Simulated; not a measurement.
Nb2AsC:

```xyz
8
Lattice="3.3572 0.0000 0.0000 -1.6786 2.9075 0.0000 0.0000 0.0000 11.9320" Properties=species:S:1:pos:R:3 pbc="T T T"
Nb    0.0000    1.9383    1.1296
Nb    1.6786    0.9692    7.0955
Nb    1.6786    0.9692   10.8024
Nb    0.0000    1.9383    4.8364
As    0.0000    1.9383    8.9490
As    1.6786    0.9692    2.9830
C     0.0000    0.0000    0.0000
C     0.0000    0.0000    5.9660
```

The cell comes from a database or a generator and needn't be the stable form of this composition.

Program: an electronic-structure code. Alike in all runs: task band structure; potentials or basis built-in PAW; no spin polarisation; cell as given; k mesh 9 × 9 × 3; smearing fermi-dirac 0.05 eV.

Question: Order these runs on this cell by their pressure, lowest first.
A. level PBEsol; cutoff (eV) 420
B. level LDA; cutoff (eV) 420
C. level r2SCAN; cutoff (eV) 500

Answer: B (-11.5 GPa), A (-7.9 GPa), C (-2.9 GPa).

Caveats: the PAW data sets come from PBE, with cores solved anew for the run's functional, which leaves a small shift of forces and pressure.

Not every run made on this cell is shown here.

Run times: 3 timed runs behind this (inputs of 8 atoms) took 11 to 30 s of wall time each, on 4 threads of Arm Neoverse V2 or Intel Xeon at 2.5 GHz (Skylake/Cascade Lake). The hosts were shared with other jobs. The program was a development build.
